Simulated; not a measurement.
This script for a phonon calculation by linear response of RbCl, space group Fm-3m with the program through its Python package holds a mistake.

The script, `dfpt.py`:
```python
"""Zone-centre and zone-boundary phonons of RbCl by linear response."""

from pathlib import Path

import dft as az
import numpy as np
from pymatgen.core import Lattice, Structure
from pymatgen.io.ase import AseAtomsAdaptor


def main() -> None:
    pmg_structure = Structure(
        Lattice([(0.0, 3.274, 3.274), (3.274, 0.0, 3.274), (3.274, 3.274, 0.0)]),
        ["Rb", "Cl"],
        [
            (0.0, 0.0, 0.0),
            (0.5, 0.5, 0.5),
        ],
    )
    system = az.Crystal.from_ase(AseAtomsAdaptor.get_atoms(pmg_structure))

    base = (
        system.calculation()
        .functional("pbe")  # exchange and correlation
        .pseudopotentials("paw")
        .basis(450)
        .occupations("fixed")  # no smearing
        .scf(tolerance=1e-07)  # control of the self-consistency loop
        .kpoints(6, 6, 6)
        .phonons("dfpt")
    )
    result = base.run(outdir="tmp", runs_dir="runs")
    ph = result.phonons

    print("Gamma modes (1/cm):", " ".join(f"{w:.1f}" for w in ph.gamma_omega_inv_cm))
    print("in meV:", " ".join(f"{w * 0.1239842:.2f}" for w in ph.gamma_omega_inv_cm))


if __name__ == "__main__":
    main()
```

Running `python dfpt.py` prints:
```text
Traceback (most recent call last):
  File "dfpt.py", line 40, in <module>
    main()
    ~~~~^^
  File "dfpt.py", line 32, in main
    result = base.run(outdir="tmp", runs_dir="runs")
TypeError: Calculation.run() got an unexpected keyword argument 'outdir'
```

Find the fault and give the corrected script.

The fault: run() has no such keyword. The correction:

```diff
--- before
+++ after
@@ -31,3 +31,3 @@
     )
-    result = base.run(outdir="tmp", runs_dir="runs")
+    result = base.run(runs_dir="runs")
     ph = result.phonons
```

The mended script runs so:

`python dfpt.py` gives:
```text
Gamma modes (1/cm): 0.0 0.0 0.0 120.3 120.3 120.3
in meV: 0.00 0.00 0.00 14.92 14.92 14.92
```

Caveats:
- The cell isn't relaxed first, so the values belong to this volume.
- No non-analytic term is added, so at the zone centre the longitudinal optical modes of a polar crystal aren't split off.
- The starting cell is as deposited in a crystallographic database; the results hold for this polymorph, which needn't be the stable one.
- The structure is taken as given; imaginary modes can come from an unrelaxed or unstable start.
- The whole script took 5.2 s on 1 thread of Intel(R) Xeon(R) 6975P-C (Granite Rapids), on a shared host, peak memory 0.6 GiB.

(Lines on the test bed's own set-up are left out of the output.)
